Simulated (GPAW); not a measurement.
AgCl (Chlorargyrite):

```
Ag Cl
1.0
     0.00000    2.73500    2.73500
     2.73500    0.00000    2.73500
     2.73500    2.73500    0.00000
Ag Cl
1 1
Direct
  0.00000 0.00000 0.00000
  0.50000 0.50000 0.50000
```

```yaml
Program: GPAW 26.7.0
Task: relaxation of cell and atoms
Functional: PBEsol
Dispersion: D3(BJ)+ATM
Potentials_or_basis: PAW data sets generated in the run's folder for this functional
Cutoff: 600 eV
Basis: pw
k_mesh: 8 × 8 × 8
Occupations: fermi-dirac, width 0.05 eV
Spin: no spin polarisation
```

At the start: pressure -2.5 GPa; volume 20.46 Å³/atom.

**Question.** How do energy, volume and symmetry change on relaxing?

**Answer.** Over 4 steps the energy falls by 6.6 meV/atom and the volume is 19.58 Å³/atom (-4.3 %); space group Fm-3m (No. 225, to 0.05 Å).

The path:
```tsv
step	energy change (eV)	largest force (eV/Å)	pressure (GPa)	volume (Å³)
1	0.0000	0.0000	-2.48	40.92
2	-0.0038	0.0000	-2.14	40.64
3	-0.0131	0.0000	0.18	39.05
4	-0.0132	0.0000	-0.01	39.16
```

Final structure:
```
CELL_PARAMETERS angstrom
0.00000 2.69536 2.69536
2.69536 0.00000 2.69536
2.69536 2.69536 0.00000
ATOMIC_POSITIONS crystal
Ag 0.00000 0.00000 0.00000
Cl 0.50000 0.50000 0.50000
```

Caveat: the real-space grid changes only in steps as the cell moves.

Timing: the GPAW run behind this (2 atoms in its input) took 79 s of wall time on one thread of Intel Xeon Platinum 8259CL (Skylake/Cascade Lake). The host was shared, so the time is rough.
